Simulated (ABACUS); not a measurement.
# SnS2 (Berndtite-2T) (P-3m1) in ABACUS: further runs, part 2 of 2

ABACUS 3.10.1. Earlier steps stand in the parts before.

### 4 Single point, PBE

Contents of INPUT:

```
INPUT_PARAMETERS
suffix              SnS2
calculation         scf
basis_type          lcao
pseudo_dir          ./
orbital_dir         ./
symmetry            1
dft_functional      pbe
ecutwfc             100
pseudo_rcut         10
nspin               1
nbands              17
ks_solver           genelpa
smearing_method     fd
smearing_sigma      0.00367493
scf_thr             1e-07
scf_nmax            100
mixing_type         broyden
mixing_beta         0.7
cal_force           1
cal_stress          1
out_mul             1
out_chg             1
out_pot             2
out_elf             1
```

Contents of STRU:

```
ATOMIC_SPECIES
Sn 118.7100 Sn.upf
S 32.0600 S.upf

NUMERICAL_ORBITAL
Sn_confined-atom_8au_1s1p1d.orb
S_confined-atom_7au_1s1p.orb

LATTICE_CONSTANT
1.8897261246

LATTICE_VECTORS
3.6390000000 0.0000000000 0.0000000000
-1.8195000000 3.1514664444 0.0000000000
0.0000000000 0.0000000000 5.8680000000

ATOMIC_POSITIONS
Direct

Sn
0.0
1
0.0000000000 0.0000000000 0.0000000000 1 1 1

S
0.0
2
0.6666666667 0.3333333333 0.7500000000 1 1 1
0.3333333333 0.6666666667 0.2500000000 1 1 1
```

Contents of KPT:

```
K_POINTS
0
Gamma
8 8 5 0 0 0
```

Potentials or basis: PseudoDojo NC SR 0.4.1 PBE standard, SZ LCAO (the cutoffs set its grid).

On the command line:

```sh
OMP_NUM_THREADS=1 mpirun -np 4 abacus > log
```

running log:

```text
ABACUS v3.10.1

               Atomic-orbital Based Ab-initio Computation at UStc

 ------------------------------------------------------------------------------------

 READING GENERAL INFORMATION
                           global_out_dir = OUT.SnS2/
                           global_in_card = INPUT
                               pseudo_dir = ./
                              orbital_dir = ./
                                    DSIZE = 4
                                    GSIZE = 1

 READING UNITCELL INFORMATION
                                    ntype = 2
                  lattice constant (Bohr) = 1.88973
              lattice constant (Angstrom) = 1

 READING ATOM TYPE 1
                               atom label = Sn
                      L=0, number of zeta = 1
                      L=1, number of zeta = 1
                      L=2, number of zeta = 1
             number of atom for this type = 1

 READING ATOM TYPE 2
                               atom label = S
                      L=0, number of zeta = 1
                      L=1, number of zeta = 1
             number of atom for this type = 2

                        TOTAL ATOM NUMBER = 3
DIRECT COORDINATES
    atom                   x                   y                   z     mag                  vx                  vy                  vz
taud_Sn1            0.0000000000        0.0000000000        0.0000000000  0.0000        0.0000000000        0.0000000000        0.0000000000
taud_S1            0.6666666667        0.3333333333        0.7500000000  0.0000        0.0000000000        0.0000000000        0.0000000000
taud_S2            0.3333333333        0.6666666667        0.2500000000  0.0000        0.0000000000        0.0000000000        0.0000000000

                          Volume (Bohr^3) = 454.131
                             Volume (A^3) = 67.2952

 Lattice vectors: (Cartesian coordinate: in unit of a_0)
               +3.639                  +0                  +0
              -1.8195            +3.15147                  +0
                   +0                  +0              +5.868
 Reciprocal vectors: (Cartesian coordinate: in unit of 2 pi/a_0)
            +0.274801           +0.158656                  -0
                   -0           +0.317313                  -0
                   +0                  -0           +0.170416
 The esolver type has been set to : ksdft_lcao

[... 245 lines left out ...]
----------------------------------------------------------
     Energy           Rydberg                 eV
----------------------------------------------------------
 E_KohnSham     -201.5348158321      -2742.0218406971
 E_Harris       -205.7232014205      -2799.0077501201
 E_Fermi        0.5558464414         7.5626788162
----------------------------------------------------------
[... 80 lines left out ...]
 Density error is 5.03573834611e-08
----------------------------------------------------------
     Energy           Rydberg                 eV
----------------------------------------------------------
 E_KohnSham     -201.6051280672      -2742.9784877339
 E_KS(sigma->0) -201.6051280644      -2742.9784876954
 E_Harris       -201.6051292370      -2742.9785036502
 E_band         -9.0489401967        -123.1171475367
 E_one_elec     -82.6254853634       -1124.1774009581
 E_Hartree      55.5169971950        755.3474977026
 E_xc           -56.9239525047       -774.4901067456
 E_Ewald        -117.5726873885      -1599.6584776559
 E_entropy(-TS) -0.0000000056        -0.0000000768
 E_descf        0.0000000000         0.0000000000
 E_exx          0.0000000000         0.0000000000
 E_Fermi        0.5949249457         8.0943691439
----------------------------------------------------------

 charge density convergence is achieved
 final etot is -2742.9784877 eV
 EFERMI = 8.0943691439 eV
The vacuum level is 14.120984392 eV

 STATE ENERGY(eV) AND OCCUPATIONS    NSPIN == 1
 1/40 kpoint (Cartesian) = 0.0000 0.0000 0.0000 (1878 pws)
       1       -15.2641     0.00625000
       2       -15.2641     0.00625000
       3       -15.1439     0.00625000
       4       -15.1376     0.00625000
       5       -15.1376     0.00625000
       6       -7.68614     0.00625000
[... 9 lines left out ...]
      16        12.4150    1.84931e-40
[... 82 lines left out ...]
       4       -15.1402      0.0375000
       5       -15.1208      0.0375000
       6       -7.13455      0.0375000
[... 9 lines left out ...]
      16        12.7870    6.51981e-43
      17        13.7401    3.43158e-51

[... levels at 34 further k points ...]

 correction force for each atom along direction 1 is 5.11165e-15
 correction force for each atom along direction 2 is -2.95366e-15
 correction force for each atom along direction 3 is -1.40166e-15
------------------------------------------------------------------------------------------
 TOTAL-FORCE (eV/Angstrom)
------------------------------------------------------------------------------------------
                       Sn1         0.0000000000         0.0000000000         0.0000000000
                        S1         0.0000000000         0.0000000000        -2.1920254586
                        S2         0.0000000000         0.0000000000         2.1920254586
------------------------------------------------------------------------------------------

----------------------------------------------------------------
 TOTAL-STRESS (KBAR)
----------------------------------------------------------------
       206.4993084280        -0.0000000000         0.0000000000
         0.0000000000       206.4993084242         0.0000000000
        -0.0000000000         0.0000000000       156.2525496065
----------------------------------------------------------------
 TOTAL-PRESSURE: 189.750389 KBAR

 --------------------------------------------
 !FINAL_ETOT_IS -2742.9784877338665865 eV
 --------------------------------------------
```

stdout:

```text
ABACUS v3.10.1

               Atomic-orbital Based Ab-initio Computation at UStc

%%%%%%%%%%%%%%%%%%%%%%%%%%%%%%%%%%%%%%%%%%%%%%%%%%%%%%%%%%%%%%%%%%%%%%%%%%%%%%%%%%%%%%%%%%%%%%%%%%%%%%%%%
 Warning: the number of valence electrons in pseudopotential > 4 for Sn: [Kr] 4d10 5s2 5p2
[... 35 lines left out ...]
 TOTAL-STRESS (KBAR)
----------------------------------------------------------------
       206.4993084280        -0.0000000000         0.0000000000
         0.0000000000       206.4993084242         0.0000000000
        -0.0000000000         0.0000000000       156.2525496065
----------------------------------------------------------------
 TOTAL-PRESSURE: 189.750389 KBAR
```

mulliken.txt:

```text
 0
CALCULATE THE MULLIkEN ANALYSIS FOR EACH ATOM
 Total charge:	26
Decomposed Mulliken populations
0                             Zeta of Sn              Spin 1
s                                      0              1.4249
SUM OVER M+Zeta                                       1.4249

pz                                     0              0.6033
px                                     0              0.7153
py                                     0              0.6931
SUM OVER M                                            2.0117
SUM OVER M+Zeta                                       2.0117

dz^2                                   0              1.9999
dxz                                    0              1.9999
dyz                                    0              2.0000
dx^2-y^2                               0              1.9999
dxy                                    0              1.9998
SUM OVER M                                            9.9995
SUM OVER M+Zeta                                       9.9995

SUM OVER M+Zeta+L                                    13.4361

Total Charge on atom:                 Sn             13.4361

1                              Zeta of S              Spin 1
s                                      0              1.9438
SUM OVER M+Zeta                                       1.9438
[... 16 lines left out ...]
pz                                     0              1.5644
px                                     0              1.3268
py                                     0              1.4470
SUM OVER M                                            4.3382
SUM OVER M+Zeta                                       4.3382

SUM OVER M+Zeta+L                                     6.2820

Total Charge on atom:                  S              6.2820
```

Hardware: 4 MPI ranks of AMD EPYC 7B13 (Zen 3), shared host.

These settings aren't checked as converged: the numbers below hold their error.

What came out:

```
Free energy            : -2742.9785 eV
Pressure               : 19.0 GPa
Largest force          : 2.192 eV/Å
Band gap on the k mesh : 1.25 eV, direct
Mulliken charges       : Sn +0.56; S -0.28 e
```

Caveat: the atomic orbitals were generated for these runs and aren't a published set; Mulliken charges move with the basis; spin-orbit coupling is left out, which moves the levels of the heavy elements; an odd mesh through Γ misses points on the zone boundary, where band edges often lie; this functional lacks dispersion, which binds the layers, so the pressure and a relaxed spacing across them are unreliable; the basis of atomic orbitals isn't converged, which shifts pressures, moduli and gaps; forces of over 1 eV/Å show positions far from the minimum, so gaps and moduli don't describe the material at rest.
